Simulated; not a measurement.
**TaNi3 under changes of volume**

One of the cells (12.033 Å³/atom); the others are scaled copies at fixed shape and fractional positions:

```xyz
4
Lattice="0.0000 2.5511 3.7045 2.5464 0.0000 3.7045 2.5464 2.5511 0.0000" Properties=species:S:1:pos:R:3 pbc="T T T"
Ta    0.0000    0.0000    0.0000
Ni    3.8196    3.8267    5.5568
Ni    1.2732    1.2756    1.8523
Ni    2.5464    2.5511    3.7045
```

The cell comes from a database or a generator and needn't be the stable form of this composition.

```yaml
Program: an electronic-structure code
Functional: PBE
Potentials_or_basis: built-in PAW
Cutoff: "420 eV (not typed: the program's choice for these potentials)"
k_mesh: 8 × 8 × 8
Occupations: fermi-dirac, width 0.05 eV
Spin: collinear spin, ferromagnetic start
Starting_moments: "[0.0, 1.0, 1.0, 1.0] μB"
```

| volume (Å³/atom) | energy over the lowest point (meV/atom) | pressure (GPa) |
| --- | --- | --- |
| 11.311 | 75.47 | 24.7 |
| 11.551 | 43.49 | 18.1 |
| 11.792 | 20.88 | 12.2 |
| 12.033 | 6.67 | 6.9 |
| 12.273 | 0.00 | 2.1 |
| 12.514 | 0.12 | -2.1 |
| 12.755 | ? | ? |

Q: What does the run at 12.755 Å³/atom give?

A: Energy over the lowest point 6.31 meV/atom; pressure -6.0 GPa.

Worked out: A Birch-Murnaghan fit of order 3 (a polynomial in V^(-2/3)) to the other rows has its minimum at 12.39 Å³/atom with B0 = V·E''(V) = 219 GPa and B' = 4.7 at fixed shape and positions, which overstates the stiffness. It gives 6.25 meV/atom at 12.755 Å³/atom, against the run's 6.31, and -dE/dV = -6.0 GPa, against -6.0.

Energies are extrapolated to zero smearing.

Caveats: the starting moments weren't kept.

Run times: 7 timed runs behind this (PBE single point; inputs of 4 atoms) took 13 to 18 s of wall time each (median 15 s), on 2 threads of Intel Xeon at 2.7 GHz. Launch command: `dft run input.yaml --threads 2 --pin off --max-ram 5120MiB --backend cpu --events-out ev --progress --plain --runs-dir out`. The hosts were shared, so the times are rough. The program was a development build.
